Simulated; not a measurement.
Formation energy of MgO

Computed with an electronic-structure code (plane waves, PAW, 420 eV cutoff): PBE, scalar-relativistic, no spin polarisation, Γ-centred 14×14×14 mesh, 0.05 eV Gaussian smearing; PAW files: the program's generated set soft_2.

The chain of runs began from a measured cell (COD), expanded in volume. Of that entry: the cell was measured well above room temperature.

Symmetry: Fm-3m, No. 225, cubic system. The conventional cell has a = 4.255 Å, b = 4.255 Å, c = 4.255 Å, α = 90.00°, β = 90.00°, γ = 90.00°. Mg (site symmetry m-3m) has 6 O at 2.13 Å as nearest neighbours. O (site symmetry m-3m) is surrounded by 6 Mg at 2.13 Å. (Shells end 15 % past the nearest neighbour.)

The elements were computed in their standard states (gases as isolated molecules) with the same datasets, cutoff and functional. Total energies depend on the potentials used, so only differences within one code and one set of settings carry meaning.

Energy of the relaxed cell (2 atoms, smearing extrapolated to zero): -2494.139 eV. Elements, in eV/atom: Mg -1923.800, O -564.968.

Question: What is the formation energy?

Answer: [-2494.139 − (1 × -1923.800 + 1 × -564.968)] / 2 = -2.69 eV/atom, or -259 kJ per mole of atoms.

The value is for 0 K, without zero-point energy and without any correction for the binding of gas molecules. Uncorrected semilocal values for oxides, chalcogenides and halides often miss by tenths of an eV an atom. A negative value shows stability against the elements alone, not against other compounds or structures.

Bader charges against formal ones: Mg +1.72 (+2), O −1.72 (−2). The cations give up 86 % of the formal charge; Bader charges stay under formal ones because the anions' density reaches into the cations' basins, though a share this high marks a strongly ionic bond.

Formal charges Mg²⁺, O²⁻ balance and leave closed shells on every ion, so a band insulator is expected, and the gap is 4.45 eV.

Kohn–Sham gaps of semilocal functionals lie under measured ones, often by a third or more.

Run time: the PBE single point behind this (2 atoms in its input) took 6.5 s (wall time) on 4 threads of Arm Neoverse N1, with a peak memory of 0.3 GiB. The command was `dft run input.yaml --threads 4 --pin off --max-ram 7168MiB --backend cpu --events-out ev --progress --plain --runs-dir out`. The host was shared, so the time is rough. The program was a development build.
